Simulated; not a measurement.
Computed with DFT PBE, scalar-relativistic, plane waves, PAW. All cells share a 420 eV cutoff and Γ-centred k meshes spaced at most about 0.3 Å⁻¹ (about 0.25 or finer for metals, 2π included). No spin polarisation.

Temperature and zero-point effects are left out.

Two forms of Mo2C were relaxed alike.

1.

```
Mo C
1.0
     5.47015   -1.51121    0.00000
     5.47015    1.51121    0.00000
    -0.77084    0.00000    4.52340
Mo C
4 2
Cartesian
  1.0750 0.0000 1.5090
  3.9392 0.0000 1.0646
  5.3551 0.0000 3.6201
  8.2018 0.0000 3.1587
  1.4871 0.0000 4.1200
  10.4496 0.0000 0.0979
```

2.

```
Mo C
1.0
     1.49539    0.86336    4.83099
    -1.49539    0.86336    4.83099
     0.00000   -1.72672    4.83099
Mo C
2 1
Direct
  0.75138 0.75138 0.75138
  0.24862 0.24862 0.24862
  0.00000 0.00000 0.00000
```

Question: Which would you expect to be lower, and how large is the difference?

Answer: Cell 2 is lower, by 80 meV/atom. Cell 1 has space group Cm (No. 8), 12.5 Å³/atom and no gap on its mesh; cell 2 has the anti-cadmium chloride type, space group R-3m (No. 166), 12.5 Å³/atom and no gap. Counting C atoms around Mo (those within 1.25 times the shortest such distance or 1.15 times the sum of covalent radii; a plus sign parts nearer from farther groups; a slash parts the counts of unlike sites), cell 1 has Mo 2+1/3/4 and cell 2 has Mo 3. In cell 1, around Mo on its first site lie 1 C at 2.11 Å, 1 C at 2.25 Å, 1 C at 2.64 Å and 11 Mo at 2.78–3.04 Å; Mo on its second site is surrounded by 2 C at 2.07 Å, 1 C at 2.23 Å and 11 Mo at 2.85–3.04 Å; C on its first site is surrounded by 6 Mo at 2.18–2.26 Å; 3 more sites not described. In cell 2, around Mo lie 3 C at 2.12 Å and 12 Mo at 2.94–3.00 Å; C has 6 Mo at 2.12 Å. Origin: cell 1 and cell 2, each invented, then shaken at random and relaxed again. The lowest form computed isn't among them: it has space group Pbcn (No. 60), 12.5 Å³/atom, is reached from a Materials Project cell and lies 69 meV/atom below the best shown.

Cells relaxed within their symmetry can be saddle points. Some types were kept out of the candidates beforehand, so the set may lack a known form.
